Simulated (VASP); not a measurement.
**TlS: single point with PBE**

Crystal: TlS.

```xyz
2
Lattice="3.5956 0.0000 0.0000 0.0000 3.5956 0.0000 0.0000 0.0000 3.5956" Properties=species:S:1:pos:R:3 pbc="T T T"
Tl    1.7978    1.7978    1.7978
S     0.0000    0.0000    0.0000
```

The cell comes from a database or a generator and needn't be the stable form of this composition.

```
Program                : VASP 6.6.1
Task                   : single point
Functional             : PBE
Potentials or basis    : VASP PAW PBE potentials, release 64 (Tl_d_GW, S_GW)
Cutoff                 : 450 eV
k mesh                 : 4 × 4 × 4
Occupations            : gaussian, width 0.02 eV
Spin                   : no spin polarisation
Further INCAR settings : ALGO = Fast; EDIFF = 1e-07
```

```yaml
Pressure: 1.6 GPa
Band_gap_on_the_k_mesh: none (metal or under the smearing width)
```

Levels at points of the mesh, in eV from the Fermi level:
```tsv
k point	band 9	band 10	band 11	band 12	band 13	band 14
(0.00, 0.00, 0.00)	-1.02	-1.02	-1.02	6.87	6.87	9.30
(0.50, 0.00, 0.00)	-0.02	-0.02	1.57	2.33	6.29	6.29
(0.50, 0.50, 0.00)	-3.68	-3.68	0.02	6.15	6.15	8.44
(0.50, 0.50, 0.50)	-1.73	-1.73	-1.73	1.53	1.53	1.53
```

It took 15 s on 1 thread of Intel(R) Xeon(R) Platinum 8259CL CPU @ 2.50GHz (Skylake/Cascade Lake) (shared host), peak memory 0.16 GiB.

Caveat: the k mesh is coarse (spacing up to 0.44 Å⁻¹), so the values aren't converged. Spin-orbit coupling is left out, which matters for the levels of Tl.
